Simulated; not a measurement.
The cell comes from COD entry 9008820, which wasn't checked; take it as a given geometry. The listed cell was then made from it by scaling, straining or moving an atom.

LaMg: DFT, LDA, PAW with the program's default frozen-core files, scalar-relativistic. What sets it apart from a plain run of this crystal: equal xx and yy strain of +1 %.

Command: `dft run input.yaml --threads 1 --pin off --max-ram 3072MiB --backend cpu --events-out ev --progress --plain --runs-dir out` The run took 8.7 s on 1 thread of Intel(R) Xeon(R) Platinum 8375C CPU @ 2.90GHz (Ice Lake) (shared host), peak memory 0.51 GiB.

```yaml
crystal:
  lattice:
    - [4.00465, 0.0, 0.0]
    - [0.0, 4.00465, 0.0]
    - [0.0, 0.0, 3.965]
  atoms:
    - { symbol: La, position: [0.5, 0.5, 0.5] }
    - { symbol: Mg, position: [0.0, 0.0, 0.0] }
kpoints:
  mp_grid: { grid: [10, 10, 10] }
scf:
  occupations: { method: fermi_dirac, width: 0.08 }
hamiltonian:
  xc: lda
  pseudopotentials: { kind: paw }
output:
  forces: true
  stress: true
  eigenvalues: true
  efg: { contact_densities: true }
  write_density: true
  write_potential: true
  elf: true
  volumetric_format: npy
```

Output (standing set-up lines are left out):

```
Crystal: 2 atoms, lattice volume = 63.588 Å³
Basis set: ecut = 420 eV, 1237 PW (Γ)
Symmetry: 16 space group operations
Space group: P4/mmm (ITA 123), of the structure as read, at distance tolerance 4.0e-5 Å
k-points: 126 of 1000
SCF iter   1: F=—  HF=-7977.873884 eV  |F-HF|=—  |Δ(HF+E_count)|=         —  Δρ=5.56e-3  dr2=1.21e-2  ethr=1.77e-3  ⟨swp⟩=3.9  Hψ=8333  notcnv=0
preconditioner: auto → Kerker (q_TF=auto, 2.268 Å⁻¹)  [metal: Δε(μ)=0.066 eV  Ē_g=2.574 eV  σ=0.080 eV  W_gap=0.20  n_scr=18 (ndim 8)  ℏωp=10.4 eV  f_vac=0.000  D(μ)=2.13/eV (n_scr^D=18)]
SCF iter   2: F=—  HF=-7977.867933 eV  |F-HF|=—  |Δ(HF+E_count)|=   5.95e-3  Δρ=2.22e-3  dr2=1.98e-3  ethr=5.75e-5  ⟨swp⟩=2.1  Hψ=4798  notcnv=0
SCF iter   3: F=—  HF=-7977.867547 eV  |F-HF|=—  |Δ(HF+E_count)|=   3.85e-4  Δρ=5.81e-4  dr2=2.04e-4  ethr=9.45e-6  ⟨swp⟩=2.0  Hψ=3658  notcnv=0
SCF iter   4: F=—  HF=-7977.867578 eV  |F-HF|=—  |Δ(HF+E_count)|=   3.06e-5  Δρ=1.23e-4  dr2=1.24e-5  ethr=9.71e-7  ⟨swp⟩=1.9  Hψ=2286  notcnv=0
SCF iter   5: F=—  HF=-7977.867574 eV  |F-HF|=—  |Δ(HF+E_count)|=   4.25e-6  Δρ=1.91e-5  dr2=2.27e-7  ethr=5.89e-8  ⟨swp⟩=2.4  Hψ=2931  notcnv=0
SCF iter   6: F=-7977.867574 eV  HF=-7977.867574 eV  |F-HF|=6.49e-10  |Δ(HF+E_count)|=   4.07e-8  Δρ=3.35e-6  dr2=6.76e-9  ethr=4.76e-10  ⟨swp⟩=10.5  Hψ=14013  notcnv=0
SCF 1 converged in 6 iterations: F = -7977.867574 eV  dr2 = 6.76e-9
  greatest PAW one-centre occupation: 1.000 electrons in one spin orbital (limit 2), on the Mg atom at site 1 (counted from 0), in its partial waves of l = 1
SCF converged after 6 iterations
Free energy (F): -7977.867574 eV
Harris-Foulkes:  -7977.867574 eV  (|F-HF|=6.49e-10)
Internal energy: -7977.822958 eV  (E = F + TS)
E sigma→0 (E₀):  -7977.845266 eV
Entropy (-TS):   -0.044616 eV (-22.308 meV/atom)
Fermi energy:    8.032893 eV
--- Per-component energies (eV) ---
  E_band       = -408.213577
  E_kinetic    = 265.989208
  E_local      = -2028.683939  (includes V_loc(G=0)·N_el)
  E_nonlocal   = 195.329642
  E_hartree    = 718.638758
  E_xc         = -165.420983
  E_vxc        = -182.583977  (∫ρ·V_xc dr)
  E_paw        = -5514.823913  (= ΣΔE_a)
  E_vpaw       = -95.540433  (= ΣTr[D̂ρ^β])
  E_aug_tail   = 0.000002  (compensation charges beyond the density's cutoff)
  E_ewald      = -1449.324929
  E_core_change = 0.473196  (= ΣΔE_core)
  E_smearing   = -0.044616  (= −TS)
  E_closure    = 0.000000  (closes the sum)
  Σ components = -7977.867574   (vs F -7977.867574, Δ=0.00e0)
--- Forces (eV/Å), atoms counted from 1 ---
  atom   1  La     0.00000000    -0.00000000    -0.00000000
  atom   2  Mg     0.00000000     0.00000000     0.00000000
  max |Σ_I F_I| component: 1.26e-29 eV/Å
--- Stress (GPa, compression-positive) ---
       -3.335447       0.000000       0.000000
        0.000000      -3.335447       0.000000
        0.000000       0.000000      -3.178413
  P = ⅓ Tr σ = -3.2831 GPa (-32.831 kbar)
--- PAW observables at the nuclei: V_zz in 10²¹ V/m², potentials from the cell's mean, atoms counted from 1 ---
  atom   1  La V_zz =    +0.358971   η = 0.0000   by run symmetry: allowed
            electrostatic potential = -9871.952904 V   contact ρ = 2238466.660088 e/Å³
  atom   2  Mg V_zz =    -0.013823   η = 0.0000   by run symmetry: allowed
            electrostatic potential = -1102.851552 V   contact ρ = 7720.090137 e/Å³
--- Band table (eV; the first three rows and the last of 126) ---
  k-point 0: bands = ["-66.8587", "-34.2873", "-34.2873", "-34.2868", "-24.9675", "-8.3890", "-8.3890", "-8.3690", "3.2608", "7.4940", "7.4994", "9.4479", "9.4479", "9.4672", "9.5131"]
  k-point 1: bands = ["-66.8587", "-34.2873", "-34.2873", "-34.2869", "-24.9643", "-8.4191", "-8.3845", "-8.3845", "3.3963", "7.5479", "7.5755", "9.4162", "9.4443", "9.4443", "9.5078"]
  k-point 2: bands = ["-66.8587", "-34.2873", "-34.2873", "-34.2872", "-24.9557", "-8.5468", "-8.3729", "-8.3729", "3.7792", "7.6644", "7.7010", "9.3014", "9.4279", "9.4279", "9.4612"]
  k-point 125: bands = ["-66.8586", "-34.2881", "-34.2881", "-34.2878", "-24.8756", "-8.7285", "-8.7054", "-8.7054", "6.5482", "6.5482", "6.5689", "8.1622", "9.5148", "9.5193", "9.5193"]
```
